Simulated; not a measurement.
Space group Ima2 (No. 46). a = 9.783 Å, b = 8.536 Å, c = 5.090 Å, α = 90.00°, β = 90.00°, γ = 90.00°
```tsv
atom	site	symmetry	x	y	z
Si	8c	1	0.0915	0.6506	0.4996
O	8c	1	0.0574	0.7862	0.2899
O	4b	m..	0.2500	0.6020	0.4770
O	4a	..2	0.0000	0.5000	0.4385
```

Equation of state of this SiO2 structure (not necessarily the ground state), with shape and atoms relaxed at each volume where symmetry leaves them free. The calculation used DFT LDA, scalar-relativistic, plane waves, PAW.

Cutoff 420 eV; k points 6×6×6 on the computed 12-atom cell (Γ-centred); Gaussian smearing, width 0.02 eV; no spin polarisation.

| V (Å³/atom) | E − E(largest V) (meV/atom) | P (GPa) | gap on mesh (eV) |
| --- | --- | --- | --- |
| 16.648 | 0.26 | 1.42 | 5.75 |
| 17.180 | -3.09 | 0.73 | 5.71 |
| 17.711 | -4.26 | 0.00 | 5.67 |
| 18.242 | -3.19 | -0.65 | 5.64 |
| 18.774 | 0.00 | -1.38 | 5.48 |

Fit a third-order Birch–Murnaghan equation to E(V).

V0 = 17.72 Å³/atom, B0 = 22 GPa, B0' = -0.5. B0' is unusual or poorly fixed by this range.

This form isn't the usual stable structure of the compound.

Wall time of the runs with 12 atoms in the input, where recorded: LDA fixed-volume relaxation (4 runs), 93 s to 4 min each; LDA cell relaxation, 7.8 min. They ran on 2 threads of virtual AMD Turin (Zen 5). Each time covers all that its run computed. The hosts were shared, and the program was a development build.
